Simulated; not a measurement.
**LaHg: what the smearing changes**

How much do the results for LaHg depend on the smearing?

Method: DFT, PBE, all-electron LAPW, scalar-relativistic.

## (1) The system as given

It takes space group Pm-3m (No. 221, cubic). Conventional cell: a = 3.837 Å, b = 3.837 Å, c = 3.837 Å, α = 90.00°, β = 90.00°, γ = 90.00°. La (site symmetry m-3m) is surrounded by 8 Hg at 3.32 Å. Hg (site symmetry m-3m) has 8 La at 3.32 Å in its first shell of neighbours.

Coordinates:

```
La Hg
1.0
     3.83700    0.00000    0.00000
     0.00000    3.83700    0.00000
     0.00000    0.00000    3.83700
La Hg
1 1
Direct
  0.50000 0.50000 0.50000
  0.00000 0.00000 0.00000
```

The cell comes from a crystallographic database entry that wasn't checked; take it as a given geometry, which may be far from equilibrium.

Atoms are numbered in the order of the input: La1, Hg2.

## (2) With Fermi–Dirac smearing of 0.15 eV

File input.yaml:

```yaml
crystal:
  lattice:
    - [3.837, 0.0, 0.0]
    - [0.0, 3.837, 0.0]
    - [0.0, 0.0, 3.837]
  atoms:
    - { symbol: La, position: [0.5, 0.5, 0.5] }
    - { symbol: Hg, position: [0.0, 0.0, 0.0] }
kpoints:
  mp_grid: { grid: [11, 11, 11] }
scf:
  occupations: { method: fermi_dirac, width: 0.15 }
hamiltonian:
  xc: pbe
  pseudopotentials: { kind: all_electron, lapw: { basis_error: 0.001 } }
output:
  forces: true
  stress: true
  eigenvalues: true
```

Launch:

```
$ dft run input.yaml --threads 1 --pin off --max-ram 2048MiB --backend cpu --events-out ev --progress --plain --runs-dir out
```

Log, shortened:

```text
LAPW: plane waves up to 6.537 Å⁻¹, error target 1.0e-3 eV per atom; small_component_spin mean_spin; La in spheres of 1.598 Å, 29 of its electrons in bands, Dirac shells []; Hg in spheres of 1.725 Å, 34 of its electrons in bands, Dirac shells []
band count auto-derived: 39 (N_el = 63.0; filled up to band 32; 38 by the electrons, moments and atoms)
[...]
Pseudopotentials: kind: all_electron
Pseudopotential: La, LAPW, valence charge 29, Koelling and Harmon's equation, gaussian nucleus
Pseudopotential: Hg, LAPW, valence charge 34, Koelling and Harmon's equation, gaussian nucleus
Functional definition: PBE
[...]
Crystal: 2 atoms, lattice volume = 56.490 Å³
Basis set: ecut = 162.83316303358484 eV, 251 PW (Γ), exchange–correlation at level 2
Bands: 39, of which v1, the nominal top of the filled ones, is band 32 counted from 1 (31 counted from 0)
Symmetry: 48 space group operations
Space group: Pm-3m (ITA 221), of the structure as read, at distance tolerance 3.8e-5 Å
k-points: 56 of 1331
[...]
SCF iter   1: F=—  HF=-764939.634723 eV  |F-HF|=—  |Δ(HF+E_count)|=         —  Δρ=1.45e-2  dr2=2.77e-1  ethr=4.39e-4  ⟨swp⟩=2.2  Hψ=13479  notcnv=0
[...]
SCF iter  11: F=-764939.118677 eV  HF=-764939.118677 eV  |F-HF|=9.76e-8  |Δ(HF+E_count)|=   1.48e-8  Δρ=4.25e-6  dr2=3.04e-8  ethr=5.47e-11  ⟨swp⟩=2.0  Hψ=6900  notcnv=0
[...]
SCF converged after 11 iterations
Free energy (F): -764939.118677 eV
[...]
E sigma→0 (E₀):  -764939.035897 eV
Entropy (-TS):   -0.165559 eV (-82.779 meV/atom)
Fermi energy:    17.239853 eV
[...]
--- Forces (eV/Å), atoms counted from 1 ---
  atom   1  La     0.00000000    -0.00000000    -0.00000000
  atom   2  Hg    -0.00000000     0.00000000    -0.00000000
[...]
--- Stress (GPa, compression-positive) ---
        3.691625       0.000000       0.000000
        0.000000       3.691625       0.000000
        0.000000       0.000000       3.691625
  P = ⅓ Tr σ = 3.6916 GPa (36.916 kbar)
--- Band table (eV; the first three rows and the last of 56) ---
[...]
```

Run time: 24 s. Hardware: 1 thread of Arm Neoverse V1, shared host; peak memory 0.37 GiB.

Read from it: pressure 3.69 GPa; no gap.

## (3) With Gaussian smearing of 0.2 eV

input.yaml: that of step 2 with these lines changed.

```diff
@@ -11,3 +11,3 @@
 scf:
-  occupations: { method: fermi_dirac, width: 0.15 }
+  occupations: { method: gaussian, width: 0.2 }
 hamiltonian:
```

Launch:

```
$ dft run input.yaml --threads 1 --pin off --max-ram 2048MiB --backend cpu --events-out ev --progress --plain --runs-dir out
```

Log, shortened:

```text
LAPW: plane waves up to 6.537 Å⁻¹, error target 1.0e-3 eV per atom; small_component_spin mean_spin; La in spheres of 1.598 Å, 29 of its electrons in bands, Dirac shells []; Hg in spheres of 1.725 Å, 34 of its electrons in bands, Dirac shells []
[...]
[... 4 set-up lines as earlier in the session ...]
[...]
Crystal: 2 atoms, lattice volume = 56.490 Å³
Basis set: ecut = 162.83316303358484 eV, 251 PW (Γ), exchange–correlation at level 2
Bands: 38, of which v1, the nominal top of the filled ones, is band 32 counted from 1 (31 counted from 0)
[... 2 set-up lines as earlier in the session ...]
k-points: 56 of 1331
[...]
SCF iter   1: F=—  HF=-764939.565200 eV  |F-HF|=—  |Δ(HF+E_count)|=         —  Δρ=1.43e-2  dr2=2.67e-1  ethr=4.24e-4  ⟨swp⟩=2.2  Hψ=13200  notcnv=0
[...]
SCF iter  11: F=-764939.054109 eV  HF=-764939.054109 eV  |F-HF|=8.81e-8  |Δ(HF+E_count)|=   2.34e-8  Δρ=4.02e-6  dr2=2.66e-8  ethr=1.04e-10  ⟨swp⟩=2.0  Hψ=6727  notcnv=0
[...]
SCF converged after 11 iterations
Free energy (F): -764939.054109 eV
[...]
E sigma→0 (E₀):  -764939.025884 eV
Entropy (-TS):   -0.056450 eV (-28.225 meV/atom)
Fermi energy:    17.257986 eV
[...]
--- Forces (eV/Å), atoms counted from 1 ---
  atom   1  La     0.00000000     0.00000000     0.00000000
  atom   2  Hg    -0.00000000     0.00000000     0.00000000
[...]
--- Stress (GPa, compression-positive) ---
        3.536610       0.000000       0.000000
        0.000000       3.536610       0.000000
        0.000000       0.000000       3.536610
  P = ⅓ Tr σ = 3.5366 GPa (35.366 kbar)
--- Band table (eV; the first three rows and the last of 56) ---
[...]
```

Run time: 23 s. Hardware: 1 thread of Arm Neoverse V1, shared host; peak memory 0.37 GiB.

Read from it: pressure 3.54 GPa; no gap.

## (4) With Fermi–Dirac smearing of 0.28 eV

input.yaml: that of step 3 with these lines changed.

```diff
@@ -11,3 +11,3 @@
 scf:
-  occupations: { method: gaussian, width: 0.2 }
+  occupations: { method: fermi_dirac, width: 0.28 }
 hamiltonian:
```

Launch:

```
$ dft run input.yaml --threads 1 --pin off --max-ram 2048MiB --backend cpu --events-out ev --progress --plain --runs-dir out
```

Log, shortened:

```text
LAPW: plane waves up to 6.537 Å⁻¹, error target 1.0e-3 eV per atom; small_component_spin mean_spin; La in spheres of 1.598 Å, 29 of its electrons in bands, Dirac shells []; Hg in spheres of 1.725 Å, 34 of its electrons in bands, Dirac shells []
band count auto-derived: 40 (N_el = 63.0; filled up to band 32; 38 by the electrons, moments and atoms)
[...]
[... 4 set-up lines as earlier in the session ...]
[...]
Crystal: 2 atoms, lattice volume = 56.490 Å³
Basis set: ecut = 162.83316303358484 eV, 251 PW (Γ), exchange–correlation at level 2
Bands: 40, of which v1, the nominal top of the filled ones, is band 32 counted from 1 (31 counted from 0)
[... 2 set-up lines as earlier in the session ...]
k-points: 56 of 1331
[...]
SCF iter   1: F=—  HF=-764939.889879 eV  |F-HF|=—  |Δ(HF+E_count)|=         —  Δρ=1.67e-2  dr2=3.92e-1  ethr=6.22e-4  ⟨swp⟩=2.6  Hψ=25176  notcnv=0
[...]
SCF iter  11: F=-764939.315694 eV  HF=-764939.315694 eV  |F-HF|=7.79e-8  |Δ(HF+E_count)|=   2.51e-7  Δρ=4.43e-6  dr2=2.41e-8  ethr=8.58e-10  ⟨swp⟩=2.0  Hψ=8024  notcnv=0
[...]
SCF converged after 11 iterations
Free energy (F): -764939.315694 eV
[...]
E sigma→0 (E₀):  -764939.040196 eV
Entropy (-TS):   -0.550997 eV (-275.498 meV/atom)
Fermi energy:    17.213762 eV
[...]
--- Forces (eV/Å), atoms counted from 1 ---
  atom   1  La     0.00000000    -0.00000000     0.00000000
  atom   2  Hg    -0.00000000     0.00000000     0.00000000
[...]
--- Stress (GPa, compression-positive) ---
        4.181517      -0.000000       0.000000
       -0.000000       4.181517      -0.000000
        0.000000      -0.000000       4.181517
  P = ⅓ Tr σ = 4.1815 GPa (41.815 kbar)
--- Band table (eV; the first three rows and the last of 56) ---
[...]
```

It took 32 s on 1 thread of Arm Neoverse V1, shared host; peak memory 0.39 GiB.

In short: pressure 4.18 GPa; no gap.

## (5) With Fermi–Dirac smearing of 0.01 eV

input.yaml: that of step 4 with these lines changed.

```diff
@@ -11,3 +11,3 @@
 scf:
-  occupations: { method: fermi_dirac, width: 0.28 }
+  occupations: { method: fermi_dirac, width: 0.01 }
 hamiltonian:
```

Launch:

```
$ dft run input.yaml --threads 1 --pin off --max-ram 2048MiB --backend cpu --events-out ev --progress --plain --runs-dir out
```

Log, shortened:

```text
LAPW: plane waves up to 6.537 Å⁻¹, error target 1.0e-3 eV per atom; small_component_spin mean_spin; La in spheres of 1.598 Å, 29 of its electrons in bands, Dirac shells []; Hg in spheres of 1.725 Å, 34 of its electrons in bands, Dirac shells []
[...]
[... 4 set-up lines as earlier in the session ...]
[...]
Crystal: 2 atoms, lattice volume = 56.490 Å³
Basis set: ecut = 162.83316303358484 eV, 251 PW (Γ), exchange–correlation at level 2
Bands: 38, of which v1, the nominal top of the filled ones, is band 32 counted from 1 (31 counted from 0)
[... 2 set-up lines as earlier in the session ...]
k-points: 56 of 1331
[...]
SCF iter   1: F=—  HF=-764939.538496 eV  |F-HF|=—  |Δ(HF+E_count)|=         —  Δρ=1.44e-2  dr2=2.74e-1  ethr=4.34e-4  ⟨swp⟩=2.2  Hψ=13200  notcnv=0
[...]
SCF iter  11: F=-764939.021171 eV  HF=-764939.021171 eV  |F-HF|=6.74e-8  |Δ(HF+E_count)|=   5.33e-8  Δρ=3.51e-6  dr2=1.84e-8  ethr=3.66e-10  ⟨swp⟩=2.0  Hψ=6702  notcnv=0
[...]
SCF converged after 11 iterations
Free energy (F): -764939.021171 eV
[...]
E sigma→0 (E₀):  -764939.020209 eV
Entropy (-TS):   -0.001924 eV (-0.962 meV/atom)
Fermi energy:    17.262521 eV
[...]
--- Forces (eV/Å), atoms counted from 1 ---
  atom   1  La     0.00000000     0.00000000     0.00000000
  atom   2  Hg     0.00000000     0.00000000     0.00000000
[...]
--- Stress (GPa, compression-positive) ---
        3.467160       0.000000       0.000000
        0.000000       3.467160       0.000000
        0.000000       0.000000       3.467160
  P = ⅓ Tr σ = 3.4672 GPa (34.672 kbar)
--- Band table (eV; the first three rows and the last of 56) ---
[...]
```

Wall time 23 s (1 thread of Arm Neoverse V1, shared host); peak memory 0.36 GiB.

This run gives: pressure 3.47 GPa; no gap.

## (6) With tetrahedron filling

input.yaml: that of step 5 with these lines changed.

```diff
@@ -11,3 +11,3 @@
 scf:
-  occupations: { method: fermi_dirac, width: 0.01 }
+  occupations: { method: tetrahedron }
 hamiltonian:
```

Launch:

```
$ dft run input.yaml --threads 1 --pin off --max-ram 2048MiB --backend cpu --events-out ev --progress --plain --runs-dir out
```

Log, shortened:

```text
Warning: output.forces, output.stress, relax.cell or npt_langevin: where a Kohn–Sham band that disperses or a degenerate level is filled in part under the method tetrahedron, the forces or the stress that this run publishes need not agree with its energy (scf.occupations.method in the [...]
LAPW: plane waves up to 6.537 Å⁻¹, error target 1.0e-3 eV per atom; small_component_spin mean_spin; La in spheres of 1.598 Å, 29 of its electrons in bands, Dirac shells []; Hg in spheres of 1.725 Å, 34 of its electrons in bands, Dirac shells []
[...]
[... 4 set-up lines as earlier in the session ...]
[...]
davidson cushion auto → on  (no smearing: the cushion is to keep the highest requested band from converging to the state above it; pin scf.eigensolver.cushion to override)
Crystal: 2 atoms, lattice volume = 56.490 Å³
[...]
SCF iter   1: F=—  HF=-764939.534944 eV  |F-HF|=—  |Δ(HF+E_count)|=         —  Δρ=1.42e-2  dr2=2.61e-1  ethr=4.15e-4  ⟨swp⟩=2.2  Hψ=13202  notcnv=0
[...]
SCF iter  11: F=-764939.024023 eV  HF=-764939.024023 eV  |F-HF|=7.83e-8  |Δ(HF+E_count)|=   1.98e-6  Δρ=3.80e-6  dr2=2.33e-8  ethr=2.13e-10  ⟨swp⟩=2.0  Hψ=7056  notcnv=0
[...]
SCF converged after 11 iterations
Stability not checked: this state was not tested for a lower state beside it, because cold or Methfessel-Paxton smearing, or corrected tetrahedra, fill the levels in a way that the test cannot read (fill_not_monotonic; see scf.lower_state_search)
Free energy (F): -764939.024023 eV
[...]
E sigma→0 (E₀):  -764939.024023 eV
Entropy (-TS):   -0.000357 eV (-0.178 meV/atom)
Fermi energy:    17.255936 eV
[...]
--- Forces (eV/Å), atoms counted from 1 ---
  atom   1  La     0.00000000    -0.00000000     0.00000000
  atom   2  Hg     0.00000000    -0.00000000    -0.00000000
[...]
--- Stress (GPa, compression-positive) ---
        3.500325       0.000000       0.000000
        0.000000       3.500325      -0.000000
        0.000000      -0.000000       3.500325
  P = ⅓ Tr σ = 3.5003 GPa (35.003 kbar)
--- Band table (eV; the first three rows and the last of 56) ---
[...]
```

Run time: 23 s. Hardware: 1 thread of Arm Neoverse V1, shared host; peak memory 0.36 GiB.

## (7) All runs together

| smearing | energy from the first row (meV/atom) | SCF cycles, by the record's count | time |
| --- | --- | --- | --- |
| Fermi–Dirac smearing of 0.15 eV | 0.00 | 11 | 24 s |
| Gaussian smearing of 0.2 eV | 5.01 | 11 | 23 s |
| Fermi–Dirac smearing of 0.28 eV | -2.15 | 11 | 32 s |
| Fermi–Dirac smearing of 0.01 eV | 7.84 | 11 | 23 s |
| tetrahedron filling | 5.94 | 11 | 23 s |

Energies are those extrapolated to zero smearing.

## (8) Results

```
                                                                       quantity                                           value
largest change of energy from «Fermi–Dirac smearing of 0.15 eV» (zero smearing)  7.8 meV/atom (Fermi–Dirac smearing of 0.01 eV)
                                             pressure, lowest to highest (LAPW)                                3.47 to 4.18 GPa
```

What this shows: Across the runs the energy spans 10.0 meV/atom. The pressure spans 0.71 GPa (LAPW, the tetrahedron run left out, since its derivatives are unreliable). Spin-orbit coupling is left out, though the cell holds Hg; in elements this heavy it can shift bands and gaps by tenths of an eV.
